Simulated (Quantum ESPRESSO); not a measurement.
# AlP (F-43m) in Quantum ESPRESSO: notebook, part 3 of 3

Quantum ESPRESSO 7.5. The steps go on from the part before.

## Step 5: Dielectric tensor, WC

pw.in reads:

```
&CONTROL
  calculation = 'scf'
  prefix = 'pwscf'
  outdir = './tmp'
  pseudo_dir = './pseudo'
  tprnfor = .true.
  tstress = .true.
  disk_io = 'low'
/
&SYSTEM
  ibrav = 0
  nat = 2
  ntyp = 2
  ecutwfc = 45
  ecutrho = 360
  nbnd = 9
  input_dft = 'wc'
  occupations = 'smearing'
  smearing = 'fd'
  degauss = 0.00367493
/
&ELECTRONS
  conv_thr = 4d-10
  electron_maxstep = 120
  mixing_beta = 0.5
/
ATOMIC_SPECIES
P     30.9738 p_pbe_v1.5.uspp.F.UPF
Al    26.9815 al_pbe_v1.uspp.F.UPF
CELL_PARAMETERS angstrom
   0.0000000000    2.7255000000    2.7255000000
   2.7255000000    0.0000000000    2.7255000000
   2.7255000000    2.7255000000    0.0000000000
ATOMIC_POSITIONS angstrom
P      4.0882500000    4.0882500000    4.0882500000
Al     0.0000000000    0.0000000000    0.0000000000
K_POINTS automatic
8 8 8 1 1 1
```

scf2.in reads:

```
&CONTROL
  calculation = 'scf'
  prefix = 'pwscf'
  outdir = './tmp'
  pseudo_dir = './pseudo'
  tprnfor = .true.
  tstress = .true.
  disk_io = 'low'
/
&SYSTEM
  ibrav = 0
  nat = 2
  ntyp = 2
  ecutwfc = 45
  ecutrho = 360
  nbnd = 9
  input_dft = 'wc'
  occupations = 'fixed'
/
&ELECTRONS
  conv_thr = 1d-13
  electron_maxstep = 120
  mixing_beta = 0.5
  startingpot = 'file'
  startingwfc = 'file'
/
ATOMIC_SPECIES
P     30.9738 p_pbe_v1.5.uspp.F.UPF
Al    26.9815 al_pbe_v1.uspp.F.UPF
CELL_PARAMETERS angstrom
   0.0000000000    2.7255000000    2.7255000000
   2.7255000000    0.0000000000    2.7255000000
   2.7255000000    2.7255000000    0.0000000000
ATOMIC_POSITIONS angstrom
P      4.0882500000    4.0882500000    4.0882500000
Al     0.0000000000    0.0000000000    0.0000000000
K_POINTS automatic
8 8 8 1 1 1
```

ph.in reads:

```
dielectric of AlP
&INPUTPH
  prefix = 'pwscf'
  outdir = './tmp'
  tr2_ph = 1d-18
  fildyn = 'dyn'
  niter_ph = 90
  alpha_mix(1) = 0.7
  epsil = .true.
  trans = .false.
  zeu = .true.
/
0.0000000000 0.0000000000 0.0000000000
```

Potentials or basis: GBRV 1.5 PBE.

Run with:

```sh
OMP_NUM_THREADS=1 pw.x -in pw.in > pw.out
OMP_NUM_THREADS=1 pw.x -in scf2.in > scf2.out
OMP_NUM_THREADS=1 ph.x -in ph.in > ph.out
```

pw.out:

```text
This program is part of the open-source Quantum ESPRESSO suite
     for quantum simulation of materials; please cite
         "P. Giannozzi et al., J. Phys.:Condens. Matter 21 395502 (2009);
         "P. Giannozzi et al., J. Phys.:Condens. Matter 29 465901 (2017);
         "P. Giannozzi et al., J. Chem. Phys. 152 154105 (2020);
     in publications or presentations arising from this work. More details at

     IMPORTANT: XC functional enforced from input :
     Exchange-correlation= WC
                           (   1   4  11   4   0   0   0)
     Any further DFT definition will be discarded
     Please, verify this is what you really want

     Message from routine setup:
     using ibrav=0 with symmetry is DISCOURAGED, use correct ibrav instead

     G-vector sticks info
     --------------------
     sticks:   dense  smooth     PW     G-vecs:    dense   smooth      PW
     Sum        1303     661    211                31283    11113    1989

     Using Slab Decomposition

     bravais-lattice index     =            0
     lattice parameter (alat)  =       7.2838  a.u.
     unit-cell volume          =     273.2531 (a.u.)^3
     number of atoms/cell      =            2
     number of atomic types    =            2
     number of electrons       =         8.00
     number of Kohn-Sham states=            9
     kinetic-energy cutoff     =      45.0000  Ry
     charge density cutoff     =     360.0000  Ry
     scf convergence threshold =      4.0E-10
     mixing beta               =       0.5000
     number of iterations used =            8  plain     mixing
     Exchange-correlation= WC
                           (   1   4  11   4   0   0   0)

     celldm(1)=   7.283834  celldm(2)=   0.000000  celldm(3)=   0.000000
     celldm(4)=   0.000000  celldm(5)=   0.000000  celldm(6)=   0.000000

     crystal axes: (cart. coord. in units of alat)
               a(1) = (   0.000000   0.707107   0.707107 )
               a(2) = (   0.707107   0.000000   0.707107 )
               a(3) = (   0.707107   0.707107   0.000000 )

     reciprocal axes: (cart. coord. in units 2 pi/alat)
               b(1) = ( -0.707107  0.707107  0.707107 )
               b(2) = (  0.707107 -0.707107  0.707107 )
               b(3) = (  0.707107  0.707107 -0.707107 )

     PseudoPot. # 1 for P  read from file:
     p_pbe_v1.5.uspp.F.UPF
     Pseudo is Ultrasoft + core correction, Zval =  5.0
     Generated by new atomic code, or converted to UPF format
     Using radial grid of  903 points,  6 beta functions with:
                l(1) =   0
                l(2) =   0
                l(3) =   1
                l(4) =   1
                l(5) =   2
                l(6) =   2
     Q(r) pseudized with  8 coefficients,  rinner =    1.300   1.300   1.300
                                                       1.300   1.300

     PseudoPot. # 2 for Al read from file:
     al_pbe_v1.uspp.F.UPF
     Pseudo is Ultrasoft + core correction, Zval =  3.0
     Generated by new atomic code, or converted to UPF format
     Using radial grid of  893 points,  3 beta functions with:
                l(1) =   0
                l(2) =   1
                l(3) =   2
     Q(r) pseudized with  8 coefficients,  rinner =    0.900   0.900   0.900
                                                       0.900   0.900

     atomic species   valence    mass     pseudopotential
     P                 5.00    30.97380     P ( 1.00)
     Al                3.00    26.98150     Al( 1.00)

     24 Sym. Ops. (no inversion) found

   Cartesian axes

     site n.     atom                  positions (alat units)
         1        P      tau(   1) = (   1.0606602   1.0606602   1.0606602  )
         2        Al     tau(   2) = (   0.0000000   0.0000000   0.0000000  )

     number of k points=    60  Fermi-Dirac smearing, width (Ry)=  0.0037
                       cart. coord. in units 2pi/alat
        k(    1) = (   0.0441942   0.0441942   0.0441942), wk =   0.0078125
        k(    2) = (   0.1325825   0.1325825  -0.0441942), wk =   0.0234375
        k(    3) = (   0.2209709   0.2209709  -0.1325825), wk =   0.0234375
        k(    4) = (   0.3093592   0.3093592  -0.2209709), wk =   0.0234375
        k(    5) = (  -0.3093592  -0.3093592   0.3977476), wk =   0.0234375
        k(    6) = (  -0.2209709  -0.2209709   0.3093592), wk =   0.0234375
[... 52 lines left out ...]
        k(   59) = (   0.3093592   0.3093592   0.3093592), wk =   0.0078125
        k(   60) = (  -0.3093592  -0.3093592   0.9280777), wk =   0.0234375

     Dense  grid:    31283 G-vectors     FFT dimensions: (  45,  45,  45)

     Smooth grid:    11113 G-vectors     FFT dimensions: (  32,  32,  32)

     Initial potential from superposition of free atoms

     starting charge       7.9974, renormalised to       8.0000
     Starting wfcs are    8 randomized atomic wfcs +    1 random wfcs

     Self-consistent Calculation

     iteration #  1     ecut=    45.00 Ry     beta= 0.50
     Davidson diagonalization with overlap
     ethr =  1.00E-02,  avg # of iterations =  6.0

     total energy              =     -22.23726727 Ry
     estimated scf accuracy    <       0.08698526 Ry

     iteration #  2     ecut=    45.00 Ry     beta= 0.50
     Davidson diagonalization with overlap
     ethr =  1.09E-03,  avg # of iterations =  1.5

     total energy              =     -22.24907920 Ry
     estimated scf accuracy    <       0.00665097 Ry

     iteration #  3     ecut=    45.00 Ry     beta= 0.50
     Davidson diagonalization with overlap
     ethr =  8.31E-05,  avg # of iterations =  3.7

     total energy              =     -22.24916991 Ry
     estimated scf accuracy    <       0.00123004 Ry

     iteration #  4     ecut=    45.00 Ry     beta= 0.50
     Davidson diagonalization with overlap
     ethr =  1.54E-05,  avg # of iterations =  2.4

     total energy              =     -22.24921754 Ry
     estimated scf accuracy    <       0.00000958 Ry

     iteration #  5     ecut=    45.00 Ry     beta= 0.50
     Davidson diagonalization with overlap
     c_bands:  1 eigenvalues not converged
     ethr =  1.20E-07,  avg # of iterations =  6.4

     total energy              =     -22.24923450 Ry
     estimated scf accuracy    <       0.00000126 Ry

     iteration #  6     ecut=    45.00 Ry     beta= 0.50
     Davidson diagonalization with overlap
     ethr =  1.58E-08,  avg # of iterations =  2.3

     total energy              =     -22.24923485 Ry
     estimated scf accuracy    <       0.00000002 Ry

     iteration #  7     ecut=    45.00 Ry     beta= 0.50
     Davidson diagonalization with overlap
     ethr =  2.46E-10,  avg # of iterations =  5.8

     total energy              =     -22.24923498 Ry
     estimated scf accuracy    <          4.9E-10 Ry

     iteration #  8     ecut=    45.00 Ry     beta= 0.50
     Davidson diagonalization with overlap
     ethr =  6.18E-12,  avg # of iterations =  4.0

     End of self-consistent calculation

          k = 0.0442 0.0442 0.0442 (  1396 PWs)   bands (ev):

    -6.5538   4.6112   4.9626   4.9626   8.4236   9.5488   9.5754   9.5754
    13.6225

          k = 0.1326 0.1326-0.0442 (  1397 PWs)   bands (ev):

    -6.3228   3.3534   4.4670   4.9052   8.8128   9.6986   9.7732  10.5514
    12.7610

          k = 0.2210 0.2210-0.1326 (  1388 PWs)   bands (ev):

    -5.7881   1.4567   4.0957   4.6139   8.3956  10.0304  10.1349  11.8723
    12.8422

          k = 0.3094 0.3094-0.2210 (  1406 PWs)   bands (ev):

    -5.1293  -0.0839   3.9196   4.3160   8.0595   9.8154   9.9009  13.0605
    14.3780
[... 103 lines left out ...]
    -4.5541  -0.2149   2.1595   3.5976   8.3339  10.1813  11.7240  12.6276
    13.9971

          k = 0.2210-0.3094 0.3977 (  1400 PWs)   bands (ev):

    -4.9013  -0.3421   3.5135   4.0735   8.3635   9.4757  10.2859  13.0868
    14.7075

          k =-0.6629 0.0442 0.0442 (  1387 PWs)   bands (ev):

    -4.2459  -0.3100   2.6848   2.8886   6.5927   7.5403  15.3728  15.4043
    16.4099

          k =-0.5745 0.1326-0.0442 (  1387 PWs)   bands (ev):

    -4.5053   0.1009   2.4596   2.9311   7.2574   8.3557  12.9858  14.3382
    15.8231

          k =-0.4861 0.2210-0.1326 (  1394 PWs)   bands (ev):

    -4.7736   0.1371   2.5390   3.4602   8.0973  10.1958  11.0466  12.1048
    15.3279

          k =-0.4861 0.0442 0.0442 (  1395 PWs)   bands (ev):

    -4.9924   0.7646   3.0664   3.2095   7.1480   8.1257  13.1931  13.3668
    15.0746

          k =-0.3977 0.1326-0.0442 (  1393 PWs)   bands (ev):

    -5.3721   1.2667   3.1424   3.6640   8.0805   9.2375  11.1467  12.2254
    14.1169

          k =-0.3094 0.0442 0.0442 (  1377 PWs)   bands (ev):

    -5.8757   2.3725   3.8852   3.8972   8.1502   9.4184  11.2017  11.4710
    12.7279

          k = 0.1326 0.1326 0.1326 (  1387 PWs)   bands (ev):

    -6.2113   2.7533   4.7033   4.7033   8.4514   9.9974   9.9974  10.8842
    13.0993

          k = 0.2210 0.2210 0.0442 (  1377 PWs)   bands (ev):

    -5.8858   2.0027   3.5957   4.7246   9.0730   9.9596  10.1400  11.1718
    12.2418
[... 118 lines left out ...]
    -4.4833  -0.1725   1.9886   3.5223   7.7899  10.8371  11.8438  12.0873
    14.9609

          k = 0.3094 0.3094 0.3094 (  1401 PWs)   bands (ev):

    -4.9913  -0.4369   4.2446   4.2446   7.7361   9.7835   9.7835  13.0815
    15.6665

          k =-0.3094-0.3094 0.9281 (  1396 PWs)   bands (ev):

    -4.7802  -0.4757   3.2662   4.0402   8.3656   9.6076  10.2850  13.3869
    15.2491

     the Fermi energy is     5.7793 ev

!    total energy              =     -22.24923498 Ry
     estimated scf accuracy    <          3.7E-11 Ry
     smearing contrib. (-TS)   =      -0.00000000 Ry
     internal energy E=F+TS    =     -22.24923498 Ry

     The total energy is F=E-TS. E is the sum of the following terms:
     one-electron contribution =       3.57680441 Ry
     hartree contribution      =       1.81830689 Ry
     xc contribution           =     -10.17563576 Ry
     ewald contribution        =     -17.46871052 Ry

     convergence has been achieved in   8 iterations

     Forces acting on atoms (cartesian axes, Ry/au):

     atom    1 type  1   force =     0.00000000   -0.00000000   -0.00000000
     atom    2 type  2   force =     0.00000000   -0.00000000   -0.00000000

     Total force =     0.000000     Total SCF correction =     0.000000

     Computing stress (Cartesian axis) and pressure

          total   stress  (Ry/bohr**3)                   (kbar)     P=        9.53
   0.00006476   0.00000000   0.00000000            9.53        0.00        0.00
   0.00000000   0.00006476   0.00000000            0.00        9.53        0.00
   0.00000000  -0.00000000   0.00006476            0.00       -0.00        9.53

=------------------------------------------------------------------------------=
   JOB DONE.
=------------------------------------------------------------------------------=
```

Wall time 70 s (1 thread of Intel Xeon 6975P-C (Granite Rapids), shared host); peak memory 0.17 GiB.

Results:

| Quantity | Value |
| --- | --- |
| Free energy | -302.7163 eV |
| Pressure | 1.0 GPa |
| Electronic dielectric tensor (diagonal) | 8.37 |
| Born charges (mean of the diagonal) | P -2.22; Al +2.22 e |

Electronic dielectric tensor:
```
8.37 0.00 0.00
0.00 8.37 0.00
0.00 0.00 8.37
```

Born effective charge tensors (e):
atom 1, P
```
-2.22  0.00  0.00
 0.00 -2.22  0.00
 0.00  0.00 -2.22
```
atom 2, Al
```
2.22 0.00 0.00
0.00 2.22 0.00
0.00 0.00 2.22
```

Caveat: the potentials were made for another functional, which shifts forces and pressure.

## Step 6: Summary

```tsv
level	potentials or basis	form of the LDA correlation	pressure (GPa)
LDA	GBRV 1.5 LDA	PZ81	-0.9
PBE	GBRV 1.5 PBE	-	2.6
PBEsol	GBRV 1.5 PBEsol	-	0.8
WC	GBRV 1.5 PBE	-	1.0
```

Alike in all rows: task dielectric tensor; no spin polarisation; cell as given; k mesh 8 × 8 × 8, shifted; cutoff (eV) 612; smearing fermi-dirac 0.05 eV.

Caveats: the potentials were made for another functional, which shifts forces and pressure (some runs).

Total energies depend on the potentials used, so only differences within one code and one set of settings carry meaning.

## Step 7: How close it comes

Step 2. Measured high-frequency dielectric constant of AlP: 7.56 (a printed reference work, textbook). This calculation gives 8.38 (+10.9 %).

Step 3. A measured high-frequency dielectric constant of AlP is 7.56 (a printed reference work, textbook); the calculated 8.11 misses it by +7.3 %.

Step 4. A measured high-frequency dielectric constant of AlP is 7.56 (a printed reference work, textbook); the calculated 8.32 misses it by +10.1 %.

Step 5. Measured high-frequency dielectric constant of AlP: 7.56 (a printed reference work, textbook). This calculation gives 8.37 (+10.7 %).
